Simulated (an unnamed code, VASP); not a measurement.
# Two plane-wave programs on AlP

```xyz
2
Lattice="0.0000 2.7614 2.7614 2.7614 0.0000 2.7614 2.7614 2.7614 0.0000" Properties=species:S:1:pos:R:3 pbc="T T T"
P     4.1420    4.1420    4.1420
Al    0.0000    0.0000    0.0000
```

Change from the starting cell: volume scaled by 1.04.

Alike in both runs: task single point; functional PBEsol; k mesh 8 × 8 × 8; occupations fermi-dirac, width 0.05 eV; no spin polarisation.

|  | VASP | unnamed code |
| --- | --- | --- |
| version | VASP 6.6.1 | unnamed code |
| potentials or method | VASP PAW PBE potentials, release 64 (P, Al) | unnamed-code PAW |
| plane-wave cutoff (eV) | 520 | 420 |
| valence electrons in the cell | 8 | 8 |

The unnamed code gave:

```
gap on the k mesh at the Fermi level (eV) : 1.51
least direct gap on the mesh (eV)         : 2.91
pressure (GPa)                            : -2.3
```

Question: What did VASP give for the same quantities?

Answer: gap on the k mesh at the Fermi level (eV): 1.50; least direct gap on the mesh (eV): 2.92; pressure (GPa): -2.3.

The functional is the same, so the differences come from potentials, cutoffs and numerics.

Caveats: the PAW data sets were made with another functional, which shifts forces and pressure a little (VASP); the PAW data sets come from PBE, with cores solved anew for the run's functional, which leaves a small shift of forces and pressure (unnamed code). A k mesh can miss the band edges.

Time and hardware:

- unnamed code: 1.3 s of wall time on 2 threads of an AMD EPYC 7R43 (Zen 3), started by `dft run input.yaml --threads 2 --pin off --max-ram 5632MiB --backend cpu --events-out ev --progress --plain --runs-dir out`.

Each time is that of a single run on a host shared with other jobs, which can slow it. A time includes anything else that the run computed. The unnamed code was a development build. These times show the scale of the cost.
